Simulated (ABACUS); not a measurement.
AgI under changes of volume

One of the cells (29.346 Å³/atom); the others are scaled copies at fixed shape and fractional positions:

```
I Ag
1.0
     0.00000    3.08450    3.08450
     3.08450    0.00000    3.08450
     3.08450    3.08450    0.00000
I Ag
1 1
Direct
  0.50000 0.50000 0.50000
  0.00000 0.00000 0.00000
```


| Quantity | Value |
| --- | --- |
| Program | ABACUS 3.10.1 |
| Functional | PBE |
| Potentials or basis | PseudoDojo NC SR 0.4.1 PBE standard |
| Cutoff | 1361 eV |
| Density cutoff | 5442 eV |
| Basis | TZDP LCAO (the cutoffs set its grid) |
| k mesh | 8 × 8 × 8 |
| Occupations | fermi-dirac, width 0.05 eV |
| Spin | no spin polarisation |

| volume (Å³/atom) | energy over the lowest point (meV/atom) | pressure (GPa) | gap on the mesh (eV) |
| --- | --- | --- | --- |
| 27.586 | 14.09 | 2.6 | 0.58 |
| 28.173 | 6.26 | 1.7 | 0.63 |
| 28.759 | 1.67 | 0.8 | 0.69 |
| 29.346 | 0.00 | 0.1 | 0.74 |
| 29.933 | 0.92 | -0.6 | 0.79 |
| 30.520 | ? | ? | ? |
| 31.107 | 9.14 | -1.6 | 0.88 |

Q: What does the run at 30.520 Å³/atom give?

A: Energy over the lowest point 3.95 meV/atom; pressure -1.1 GPa; gap on the mesh 0.84 eV.

Worked out: A Birch-Murnaghan fit of order 3 (a polynomial in V^(-2/3)) to the other rows has its minimum at 29.42 Å³/atom with B0 = V·E''(V) = 34 GPa and B' = 5.4. It gives 4.04 meV/atom at 30.520 Å³/atom, against the run's 3.95, and -dE/dV = -1.1 GPa, against -1.1. A straight line through the other rows of the gap, of slope 2.52 eV per unit of ln V, gives 0.84 eV, against the run's 0.84.

Energies are extrapolated to zero smearing.

Caveats: the atomic orbitals were generated for these runs and aren't a published set; spin-orbit coupling is left out, which moves the levels of the heavy elements; the basis of atomic orbitals isn't converged, which shifts pressures, moduli and gaps.

A mesh can miss the band edges.

Time and hardware: 7 timed runs behind this (PBE equation of state; inputs of 2 atoms) took 8.5 to 10 s of wall time each (median 9.2 s), on 4 MPI ranks of Intel Xeon at 2.6 GHz (Ice Lake). Launch command: `OMP_NUM_THREADS=1 mpirun -np 4 abacus > log`. The hosts were shared with other jobs, which can slow a run.
